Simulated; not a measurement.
CuF$_{2}$: relaxation

input.yaml:

```yaml
crystal:
  lattice:
    - [4.56828601, 0.0, 0.0]
    - [0.0, 4.51852254, 0.0]
    - [-0.38379574, 0.0, 3.28193032]
  atoms:
    - { symbol: Cu, position: [0.0, 0.0, 0.0], spin: 1, spin_axis: [-0.50739, -0.49719, -0.70382] }
    - { symbol: Cu, position: [0.5, 0.5, 0.5], spin: 1, spin_axis: [-0.50739, -0.49719, -0.70382] }
    - { symbol: F, position: [0.3, 0.3, 0.044] }
    - { symbol: F, position: [0.2, 0.8, 0.456] }
    - { symbol: F, position: [0.7, 0.7, 0.956] }
    - { symbol: F, position: [0.8, 0.2, 0.544] }
kpoints:
  mp_grid: { grid: [4, 4, 6], shift: [0, 0, 0] }
magnetization:
  noncollinear: true
  spin_orbit: true
scf:
  occupations: { method: fermi_dirac }
  lower_state_search: "off"
hamiltonian:
  pseudopotentials: { kind: paw_fr }
  xc: lda
basis:
  ecutwfc: 420
  fft_grid_basis: typed
relax:
  max_steps: 40
  f_tol: 0.03
output:
  forces: true
  stress: true
  eigenvalues: true
  bader: true
  populations: true
  elf: true
  write_potential: true
  volumetric_format: npy
  dos:
    e_range: [-12, 8]
    de: 0.05
    projected: { site_lists: { Cu: [Cu], F: [F] } }
    method: { smearing: { sigma: 0.1, scheme: gaussian } }
  write_density: true
checkpoint:
  read: saved_state
```

The command:

```bash
dft run input.yaml --threads 2 --pin off --max-ram 2560MiB --backend cpu --events-out ev --progress --plain --runs-dir out
```

Origin of the cell: a database entry, scaled a little.

The smearing width isn't typed, so it takes its default of 0.1 eV.

The saved state is a converged single point of the same cell, with its larger moments on Cu1 (non-collinear), Cu2 (non-collinear).

Steps:

| step | ΔF (meV/atom) | max force component (eV/Å) | SCF iterations | step was |
| --- | --- | --- | --- | --- |
| 1 | 0.0 | 0.154 | 27 | accepted |
| 2 | -0.9 | 0.129 | 12 | accepted |
| 3 | -3.0 | 0.017 | 15 | accepted |
| 4 | -3.0 | 0.017 | 4 | accepted |

The starting structure.

Space group P2_1/c (No. 14); the run's cell has a = 4.568 Å, b = 4.519 Å, c = 3.304 Å, α = 90.00°, β = 96.67°, γ = 90.00°. Shortest distances: Cu–F 1.90 Å, F–F 2.61 Å, Cu–Cu 3.30 Å.

The relaxed structure.

Space group P2_1/c (No. 14); the run's cell has a = 4.568 Å, b = 4.519 Å, c = 3.304 Å, α = 90.00°, β = 96.67°, γ = 90.00°. Shortest distances: Cu–F 1.88 Å, F–F 2.66 Å, Cu–Cu 3.30 Å.

```
CELL_PARAMETERS angstrom
4.56829 0.00000 0.00000
0.00000 4.51852 0.00000
-0.38380 0.00000 3.28193
ATOMIC_POSITIONS crystal
Cu 0.00000 0.00000 0.00000
Cu 0.50000 0.50000 0.50000
F 0.29437 0.29427 0.05328
F 0.20565 0.79424 0.44675
F 0.70563 0.70573 0.94672
F 0.79435 0.20576 0.55325
```

```
Free energy lowered by  : 3.0 meV/atom
Final pressure          : -3.87 GPa
Relaxation steps listed : 4
Total moment            : 0.14 μB
```

Caveats: a starting moment was lost; the SCF threshold is looser than advised for a stress; the k mesh is coarse if the cell is a metal; the relaxation held the start's symmetry, so the end may be a saddle point.

It ran for 8.7 min on 2 threads of Arm Neoverse V2, on a shared host, peak memory 0.86 GiB, from a saved density.
